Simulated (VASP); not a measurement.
TiPt:

```
Pt Ti
1.0
     3.19200    0.00000    0.00000
     0.00000    3.19200    0.00000
     0.00000    0.00000    3.19200
Pt Ti
1 1
Direct
  0.00000 0.00000 0.00000
  0.50000 0.50000 0.50000
```

```yaml
Program: VASP 6.6.1
Task: single point
Functional: PBE
Potentials_or_basis: VASP PAW PBE potentials, release 64 (Pt, Ti_sv)
Cutoff: 520 eV
k_mesh: 8 × 8 × 8
Occupations: fermi-dirac, width 0.05 eV
Spin: no spin polarisation
```

On this cell: pressure -2.2 GPa; largest force zero by symmetry; band gap on the k mesh none (metal or under the smearing width).

The same run follows on a disturbed copy (atoms moved at random, drawn with an rms of 0.05 Å):

```
Pt Ti
1.0
     3.19200    0.00000    0.00000
     0.00000    3.19200    0.00000
     0.00000    0.00000    3.19200
Pt Ti
1 1
Direct
  0.99665 0.01319 0.99677
  0.48754 0.51089 0.48628
```

What changes?

The energy (extrapolated to zero smearing) moves by +1.3 meV/atom; pressure -2.1 GPa; largest force 0.108 eV/Å; band gap on the k mesh none (metal or under the smearing width).

Forces on the atoms (eV/Å):
```
Pt  -0.070 -0.018 -0.081
Ti   0.070  0.018  0.081
```

Of two timed runs behind this (PBE single point; inputs of 2 atoms), the shorter took 12 s of wall time and the longer 57 s, on one MPI rank of AMD EPYC 9R45 (Zen 5). Launch command: `mpirun -np 1 vasp_std > vasp.out`. The hosts were shared with other jobs.
